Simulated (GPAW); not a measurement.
# BaHg (Pm-3m) in GPAW: further runs

The runs below take BaHg through band structure, with BLYP, r2SCAN.

All numbers are computed with GPAW 26.7.0; they aren't measurements. Logs are shortened: lines on timing, memory, paths and dates and some standing lists are left out, and cuts for length are marked. The log counts tension as positive stress, the text compression.

### 1 The crystal as given

The structure is cubic, space group Pm-3m (No. 221). Conventional cell: a = 4.179 Å, b = 4.179 Å, c = 4.179 Å, α = 90.00°, β = 90.00°, γ = 90.00°. Hg (site symmetry m-3m) is surrounded by 8 Ba at 3.62 Å. Around Ba (site symmetry m-3m) lie 8 Hg at 3.62 Å.

The cell comes from a database or a generator and needn't be the stable form of this composition.

### 2 Band structure, BLYP

Input file run.py:

```python
from ase.dft.bandgap import bandgap
from ase.io import read, write
from ase.units import GPa
from gpaw import GPAW, PW, setup_paths

setup_paths.insert(0, '.')

atoms = read('POSCAR')

calc = GPAW(mode=PW(600),
            xc='BLYP',
            kpts={'size': (7, 7, 7), 'gamma': True},
            occupations={'name': 'fermi-dirac', 'width': 0.05},
            nbands=20,
            convergence={'density': 1e-05, 'energy': 1e-05},
            eigensolver='davidson',
            maxiter=150,
            txt='gpaw.txt')
atoms.calc = calc
energy = atoms.get_potential_energy()
forces = atoms.get_forces()
stress = atoms.get_stress()
calc.write('gs.gpw')
write('result.traj', atoms)
print(f'Energy: {energy:.6f} eV')
print('Forces (eV/A):')
print(forces.round(4))
print('Stress (GPa):', (stress / GPa).round(3))
print('Fermi level:', round(calc.get_fermi_level(), 4), 'eV')
print(f'Gap: {bandgap(calc)[0]:.4f} eV, direct: {bandgap(calc, direct=True)[0]:.4f} eV')

path = atoms.cell.bandpath('GXMGRX,MR', npoints=80, eps=1e-4)
bs_calc = calc.fixed_density(kpts=path, symmetry='off', nbands=35,
                             convergence={'bands': 'CBM+6.0', 'eigenstates': 1e-6}, txt='bands.txt')
bs = bs_calc.band_structure()
bs.write('bs.json')
print(f'Gap on the path: {bandgap(bs_calc)[0]:.4f} eV')
```

Input file POSCAR:

```
BaHg
1.0
    4.1787600400      0.0000000000      0.0000000000
    0.0000000000      4.1787600400      0.0000000000
    0.0000000000      0.0000000000      4.1787600400
Hg Ba
1 1
Direct
    0.5000000000      0.5000000000      0.5000000000
    0.0000000000      0.0000000000      0.0000000000
```

Potentials or basis: PAW data sets generated in the run's folder for this functional, pw.

On the command line:

```
$ gpaw-setup -f BLYP Ba Hg
$ OMP_NUM_THREADS=1 python run.py
```

gpaw.txt:

```text
__  _  _
 | _ |_)|_||  |
 |__||  | ||/\| - 26.7.0

Input parameters:
  mode=PW(ecut=600.0),
  convergence={'density': 1e-05, 'energy': 1e-05},
  eigensolver=Davidson(niter=2),
  kpts=MonkhorstPack(size=(7, 7, 7), gamma=True),
  maxiter=150,
  nbands=20,
  occupations=Occupations(name='fermi-dirac', width=0.05),
  xc=XC(name='BLYP')

Diagonalizing LCAO Hamiltonian
Converting LCAO to pw mode
    .---------.
   /|         |
  / |         |
 *  |         |
 |  |  Hg     |
 |  .---------.
 | /         /
 |/         /
 Ba--------*

Atoms  # Å, Bohr magnetons
|   | symbol |        x |        y |        z |    initial magnetic moments |
|---|--------|----------|----------|----------|-----------------------------|
| 0 |     Hg | 2.089380 | 2.089380 | 2.089380 | ( 0.0000,  0.0000,  0.0000) |
| 1 |     Ba | 0.000000 | 0.000000 | 0.000000 | ( 0.0000,  0.0000,  0.0000) |

Unit cell  # Å
| periodic |        x |        y |        z |  lengths |    angles |
|----------|----------|----------|----------|----------|-----------|
|      yes | 4.178760 | 0.000000 | 0.000000 | 4.178760 | 90.000000 |
|      yes | 0.000000 | 4.178760 | 0.000000 | 4.178760 | 90.000000 |
|      yes | 0.000000 | 0.000000 | 4.178760 | 4.178760 | 90.000000 |

Number of symmetries: 48
Symmetry operations  # r_c * U_cc + t_c -> r_c
|    | kind |            matrix            |
|----|------|------------------------------|
|  0 |  E   |  1, 0, 0,  0, 1, 0,  0, 0, 1 |
|  1 |  σ   |  1, 0, 0,  0, 1, 0,  0, 0,-1 |
|  2 |  σ   |  1, 0, 0,  0, 0, 1,  0, 1, 0 |
|  3 |  C4  |  1, 0, 0,  0, 0, 1,  0,-1, 0 |
|  4 |  C4  |  1, 0, 0,  0, 0,-1,  0, 1, 0 |
|  5 |  σ   |  1, 0, 0,  0, 0,-1,  0,-1, 0 |
|  6 |  σ   |  1, 0, 0,  0,-1, 0,  0, 0, 1 |
|  7 |  C2  |  1, 0, 0,  0,-1, 0,  0, 0,-1 |
|  8 |  σ   |  0, 1, 0,  1, 0, 0,  0, 0, 1 |
|  9 |  C2  |  0, 1, 0,  1, 0, 0,  0, 0,-1 |
| 10 |  C3  |  0, 1, 0,  0, 0, 1,  1, 0, 0 |
| 11 |  S6  |  0, 1, 0,  0, 0, 1, -1, 0, 0 |
| 12 |  S6  |  0, 1, 0,  0, 0,-1,  1, 0, 0 |
| 13 |  C3  |  0, 1, 0,  0, 0,-1, -1, 0, 0 |
| 14 |  C4  |  0, 1, 0, -1, 0, 0,  0, 0, 1 |
| 15 |  S4  |  0, 1, 0, -1, 0, 0,  0, 0,-1 |
| 16 |  C3  |  0, 0, 1,  1, 0, 0,  0, 1, 0 |
| 17 |  S6  |  0, 0, 1,  1, 0, 0,  0,-1, 0 |
| 18 |  σ   |  0, 0, 1,  0, 1, 0,  1, 0, 0 |
| 19 |  C4  |  0, 0, 1,  0, 1, 0, -1, 0, 0 |
| 20 |  C2  |  0, 0, 1,  0,-1, 0,  1, 0, 0 |
| 21 |  S4  |  0, 0, 1,  0,-1, 0, -1, 0, 0 |
| 22 |  S6  |  0, 0, 1, -1, 0, 0,  0, 1, 0 |
| 23 |  C3  |  0, 0, 1, -1, 0, 0,  0,-1, 0 |
| 24 |  S6  |  0, 0,-1,  1, 0, 0,  0, 1, 0 |
| 25 |  C3  |  0, 0,-1,  1, 0, 0,  0,-1, 0 |
| 26 |  C4  |  0, 0,-1,  0, 1, 0,  1, 0, 0 |
| 27 |  σ   |  0, 0,-1,  0, 1, 0, -1, 0, 0 |
| 28 |  S4  |  0, 0,-1,  0,-1, 0,  1, 0, 0 |
| 29 |  C2  |  0, 0,-1,  0,-1, 0, -1, 0, 0 |
| 30 |  C3  |  0, 0,-1, -1, 0, 0,  0, 1, 0 |
| 31 |  S6  |  0, 0,-1, -1, 0, 0,  0,-1, 0 |
| 32 |  C4  |  0,-1, 0,  1, 0, 0,  0, 0, 1 |
| 33 |  S4  |  0,-1, 0,  1, 0, 0,  0, 0,-1 |
| 34 |  S6  |  0,-1, 0,  0, 0, 1,  1, 0, 0 |
| 35 |  C3  |  0,-1, 0,  0, 0, 1, -1, 0, 0 |
| 36 |  C3  |  0,-1, 0,  0, 0,-1,  1, 0, 0 |
| 37 |  S6  |  0,-1, 0,  0, 0,-1, -1, 0, 0 |
| 38 |  σ   |  0,-1, 0, -1, 0, 0,  0, 0, 1 |
| 39 |  C2  |  0,-1, 0, -1, 0, 0,  0, 0,-1 |
| 40 |  σ   | -1, 0, 0,  0, 1, 0,  0, 0, 1 |
| 41 |  C2  | -1, 0, 0,  0, 1, 0,  0, 0,-1 |
[... 76 lines left out ...]

    Using partial waves for Hg as LCAO basis

  Ba:
    name:    Barium
    Z:       56.0
    valence: 10
    core:    46
    charge:  0.0  # [|e|]
    compensation charges:
      type: gauss
      rc: 0.37  # [Å]
      lmax: 2
    cutoffs:
      filter: 2.06  # [Å]
      core: 2.33  # [Å]
    projectors
    | kind |    occ | energy [eV] | rcut [Å] |
    |------|--------|-------------|----------|
    |   5s |  2.000 |     -33.387 |    1.164 |
    |   6s |  2.000 |      -3.070 |    1.164 |
    |   5p |  6.000 |     -18.462 |    1.164 |
    |    p |        |       0.000 |    1.164 |
    |    d |        |       0.000 |    1.164 |
    |    d |        |      27.211 |    1.164 |

    Using partial waves for Ba as LCAO basis

Reference energy: -754480.994006  # eV

eigensolver:
  Davidson
  Converge bands: occupied
  niter=2

density mixing:
  MSR1-Mixer
  Pratt-step length: 0.05
  Maximum mixing coefficient: 0.75
  Old densities: 10
  SVD Regularization: 0.005
  Good broyden scale: 1.0
  Trust region scale: 1.0
  Backstep threshold: 4.0
  History deletion threshold: 6.0
  Fourier metric: weight=20.0, sigma=0.015

occupation numbers:
  Fermi-Dirac:
    width: 0.0500  # eV

poisson solver:
  ecut: 4800.0  # eV

xc functional:
  name: BLYP with 2 nearest neighbor stencil

convergence criteria:
- Maximum integral of absolute [dens]ity change: 1e-05 electrons / valence electron
- Maximum [total energy] change in last 3 cyles: 1e-05 eV / valence electron
- Maximum integral of absolute [eigenst]ate change: 4e-08 eV^2 / valence electron
maximum number of iterations: 150

SCF iterations
|iter     | |      energy | eigst |  dens |
|---------|-|-------------|-------|-------|
|iter:   1| |   -2.822305 | +0.03 |       |
|iter:   2| |   -2.858582 | -0.96 | -1.43 |
|iter:   3| |   -2.922361 | -1.33 | -1.46 |
|iter:   4| |   -2.730835 | -2.06 | -1.69 |
|iter:   5| |   -2.738087 | -2.87 | -2.09 |
|iter:   6| |   -2.741921 | -3.07 | -2.47 |
|iter:   7| |   -2.742072 | -3.82 | -3.30 |
|iter:   8| |   -2.742137c| -4.10 | -3.61 |
|iter:   9| |   -2.742167c| -5.02 | -3.80 |
|iter:  10| |   -2.742169c| -5.66 | -4.50 |
|iter:  11| |   -2.742170c| -6.13 | -4.78 |
|iter:  12| |   -2.742171c| -6.45 | -4.94 |
|iter:  13| |   -2.742171c| -7.80c| -5.44c|

Converged in 13 steps
Energy contributions relative to reference atoms: (reference = -754480.994006)

Energy contributions:
  Kinetic:          19.623013
  Coulomb:         -12.980744
  Zero:             -2.170199
  External:          0.000000
  Xc:               -7.207131
  Entropy:          -0.014219
  Spinorbit:         0.000000
  ----------------------------
  Free energy:      -2.749280
  Extrapolated:     -2.742171

dipole moment: (-25.280697, -25.280697, -25.280697)  # |e|*Ang

Fermi level: 7.448
Eigenvalues  # (at kpt = [0.000, 0.000, 0.000])
| band index |      eig [eV] | occ [0-2] |
|------------|---------------|-----------|
|          0 |       -56.359 |     2.000 |
|        ... |               |           |
|          5 |        -6.220 |     2.000 |
|          6 |        -6.220 |     2.000 |
|          7 |         0.042 |     2.000 |
|          8 |         0.042 |     2.000 |
|          9 |         0.252 |     2.000 |
|         10 |         0.252 |     2.000 |
|         11 |         0.252 |     2.000 |
|         12 |         1.360 |     2.000 |
|         13 |         8.335 |     0.000 |
|         14 |         8.335 |     0.000 |
|         15 |        11.280 |     0.000 |
|         16 |        11.280 |     0.000 |
|         17 |        11.280 |     0.000 |
|         18 |        12.081 |     0.000 |
|         19 |        13.430 |     0.000 |

No gap
No difference between direct/indirect transitions

Forces  # eV/Ang
|        x |        y |        z |
|----------|----------|----------|
|  0.00000 |  0.00000 |  0.00000 |  # Hg   0
| -0.00000 | -0.00000 | -0.00000 |  # Ba   1

Stress tensor  # eV/Ang^3
|         x |         y |         z |
|-----------|-----------|-----------|
| -0.017173 |  0.000000 |  0.000000 |
|  0.000000 | -0.017173 |  0.000000 |
|  0.000000 |  0.000000 | -0.017173 |

# Writing to gs.gpw (mode='')
```

stdout:

```text
Energy: -2.742171 eV
Forces (eV/A):
[[ 0.  0.  0.]
 [-0. -0. -0.]]
Stress (GPa): [-2.751 -2.751 -2.751  0.     0.     0.   ]
Fermi level: 7.4479 eV
Gap: 0.0000 eV, direct: 0.0000 eV
Gap on the path: 0.0000 eV
```

Run time: 54 s. Hardware: 1 thread of Intel Xeon Platinum 8488C (Sapphire Rapids), shared host; peak memory 0.34 GiB.

Results:

```
Free energy             : -2.7493 eV
Pressure                : 2.8 GPa
Band gap along the path : none (metal or under the smearing width)
```

Levels at the corners of the path, in eV from the Fermi level:
| point | band 11 | band 12 | band 13 | band 14 | band 15 | band 16 | band 17 | band 18 |
| --- | --- | --- | --- | --- | --- | --- | --- | --- |
| Γ | -7.20 | -7.20 | -6.09 | 0.89 | 0.89 | 3.83 | 3.83 | 3.83 |
| X | -7.18 | -7.16 | -4.29 | -1.86 | 1.02 | 1.52 | 1.52 | 4.56 |
| M | -7.29 | -7.03 | -4.48 | 0.68 | 0.68 | 1.29 | 3.36 | 3.36 |
| Γ | -7.20 | -7.20 | -6.09 | 0.89 | 0.89 | 3.83 | 3.83 | 3.83 |
| R | -7.02 | -7.02 | -3.04 | -1.17 | -1.17 | -1.17 | 5.98 | 5.98 |
| X | -7.18 | -7.16 | -4.29 | -1.86 | 1.02 | 1.52 | 1.52 | 4.56 |
| M | -7.29 | -7.03 | -4.48 | 0.68 | 0.68 | 1.29 | 3.36 | 3.36 |
| R | -7.02 | -7.02 | -3.04 | -1.17 | -1.17 | -1.17 | 5.98 | 5.98 |

Caveat: spin-orbit coupling is left out, which moves the levels of the heavy elements.

### 3 Band structure, r2SCAN

run.py: that of step 2 with these lines changed.

```diff
@@ -3,10 +3,8 @@
 from ase.units import GPa
-from gpaw import GPAW, PW, setup_paths
+from gpaw import GPAW, PW
 
-setup_paths.insert(0, '.')
-
-atoms = read('POSCAR')
+atoms = read('BaHg.xyz')
 
 calc = GPAW(mode=PW(600),
-            xc='BLYP',
+            xc='MGGA_X_R2SCAN+MGGA_C_R2SCAN',
             kpts={'size': (7, 7, 7), 'gamma': True},
@@ -15,3 +13,2 @@
             convergence={'density': 1e-05, 'energy': 1e-05},
-            eigensolver='davidson',
             maxiter=150,
```

Input file BaHg.xyz:

```xyz
2
Lattice="4.1787600400 0.0000000000 0.0000000000 0.0000000000 4.1787600400 0.0000000000 0.0000000000 0.0000000000 4.1787600400" Properties=species:S:1:pos:R:3 pbc="T T T"
Hg     2.0893800200      2.0893800200      2.0893800200
Ba     0.0000000000      0.0000000000      0.0000000000
```

Potentials or basis: GPAW PAW data sets (gpaw-data 1.2.1), pw.

On the command line:

```
$ OMP_NUM_THREADS=1 python run.py
```

gpaw.txt:

```text
__  _  _
 | _ |_)|_||  |
 |__||  | ||/\| - 26.7.0

Input parameters:
  mode=PW(ecut=600.0),
  convergence={'density': 1e-05, 'energy': 1e-05},
  kpts=MonkhorstPack(size=(7, 7, 7), gamma=True),
  maxiter=150,
  nbands=20,
  occupations=Occupations(name='fermi-dirac', width=0.05),
  xc=XC(name='MGGA_X_R2SCAN+MGGA_C_R2SCAN')

Diagonalizing LCAO Hamiltonian
Converting LCAO to pw mode
    .---------.
   /|         |
  / |         |
 *  |         |
 |  |  Hg     |
 |  .---------.
 | /         /
 |/         /
 Ba--------*

Atoms  # Å, Bohr magnetons
|   | symbol |        x |        y |        z |    initial magnetic moments |
|---|--------|----------|----------|----------|-----------------------------|
| 0 |     Hg | 2.089380 | 2.089380 | 2.089380 | ( 0.0000,  0.0000,  0.0000) |
| 1 |     Ba | 0.000000 | 0.000000 | 0.000000 | ( 0.0000,  0.0000,  0.0000) |

Unit cell  # Å
| periodic |        x |        y |        z |  lengths |    angles |
[... 212 lines left out ...]
  Zero:             -2.725376
  External:          0.000000
  Xc:              -39.632556
  Entropy:          -0.015654
  Spinorbit:         0.000000
  ----------------------------
  Free energy:     -35.703580
  Extrapolated:    -35.695753

dipole moment: (-25.229426, -25.229426, -25.229426)  # |e|*Ang

Fermi level: 6.997
Eigenvalues  # (at kpt = [0.000, 0.000, 0.000])
| band index |      eig [eV] | occ [0-2] |
|------------|---------------|-----------|
|          0 |       -58.623 |     2.000 |
|        ... |               |           |
|          5 |        -7.146 |     2.000 |
|          6 |        -7.146 |     2.000 |
|          7 |        -0.791 |     2.000 |
|          8 |        -0.791 |     2.000 |
|          9 |        -0.558 |     2.000 |
|         10 |        -0.558 |     2.000 |
|         11 |        -0.558 |     2.000 |
|         12 |         0.637 |     2.000 |
|         13 |         8.007 |     0.000 |
|         14 |         8.007 |     0.000 |
|         15 |        11.023 |     0.000 |
|         16 |        11.023 |     0.000 |
|         17 |        11.023 |     0.000 |
|         18 |        12.033 |     0.000 |
|         19 |        12.845 |     0.000 |

No gap
No difference between direct/indirect transitions

Forces  # eV/Ang
|        x |       y |       z |
|----------|---------|---------|
| -0.00000 | 0.00000 | 0.00000 |  # Hg   0
|  0.00000 | 0.00000 | 0.00000 |  # Ba   1

Stress tensor  # eV/Ang^3
|         x |         y |         z |
|-----------|-----------|-----------|
| -0.000960 |  0.000000 |  0.000000 |
|  0.000000 | -0.000960 |  0.000000 |
|  0.000000 |  0.000000 | -0.000960 |

# Writing to gs.gpw (mode='')
```

stdout:

```text
Energy: -35.695753 eV
Forces (eV/A):
[[-0.  0.  0.]
 [ 0.  0.  0.]]
Stress (GPa): [-0.154 -0.154 -0.154  0.     0.     0.   ]
Fermi level: 6.9967 eV
Gap: 0.0000 eV, direct: 0.0000 eV
Gap on the path: 0.0000 eV
```

bands.txt:

```text
Diagonalizing LCAO Hamiltonian
Converting LCAO to pw mode
convergence criteria:
- Maximum integral of absolute [eigenst]ate change: 1e-06 eV^2 / valence electron
maximum number of iterations: 150

SCF iterations
|iter     | |      energy | eigst |  dens |
|---------|-|-------------|-------|-------|
[... 86 lines left out ...]
         [0.5       , 0.5       , 0.13636364],
         [0.5       , 0.5       , 0.18181818],
         [0.5       , 0.5       , 0.22727273],
         [0.5       , 0.5       , 0.27272727],
         [0.5       , 0.5       , 0.31818182],
         [0.5       , 0.5       , 0.36363636],
         [0.5       , 0.5       , 0.40909091],
         [0.5       , 0.5       , 0.45454545],
         [0.5       , 0.5       , 0.5       ]])),
  maxiter=150,
  nbands=35,
  occupations=Occupations(name='fermi-dirac', width=0.05),
  symmetry=Symmetry(point_group=False, time_reversal=False),
  xc=XC(name='MGGA_X_R2SCAN+MGGA_C_R2SCAN')
```

Wall time 2.3 min (1 thread of Intel Xeon Platinum 8488C (Sapphire Rapids), shared host); peak memory 0.56 GiB.

Results:

- Free energy: -35.7036 eV
- Pressure: 0.2 GPa
- Band gap along the path: none (metal or under the smearing width)

Levels at the corners of the path, in eV from the Fermi level:
| point | band 11 | band 12 | band 13 | band 14 | band 15 | band 16 | band 17 | band 18 |
| --- | --- | --- | --- | --- | --- | --- | --- | --- |
| Γ | -7.56 | -7.56 | -6.36 | 1.01 | 1.01 | 4.03 | 4.03 | 4.03 |
| X | -7.54 | -7.52 | -4.48 | -1.92 | 1.19 | 1.70 | 1.70 | 4.97 |
| M | -7.65 | -7.37 | -4.63 | 0.58 | 0.58 | 1.50 | 3.66 | 3.66 |
| Γ | -7.56 | -7.56 | -6.36 | 1.01 | 1.01 | 4.03 | 4.03 | 4.03 |
| R | -7.37 | -7.37 | -3.06 | -1.26 | -1.26 | -1.26 | 6.40 | 6.40 |
| X | -7.54 | -7.52 | -4.48 | -1.92 | 1.19 | 1.70 | 1.70 | 4.97 |
| M | -7.65 | -7.37 | -4.63 | 0.58 | 0.58 | 1.50 | 3.66 | 3.66 |
| R | -7.37 | -7.37 | -3.06 | -1.26 | -1.26 | -1.26 | 6.40 | 6.40 |

Caveat: the PAW data sets were made with another functional, which shifts forces and pressure a little; spin-orbit coupling is left out, which moves the levels of the heavy elements.
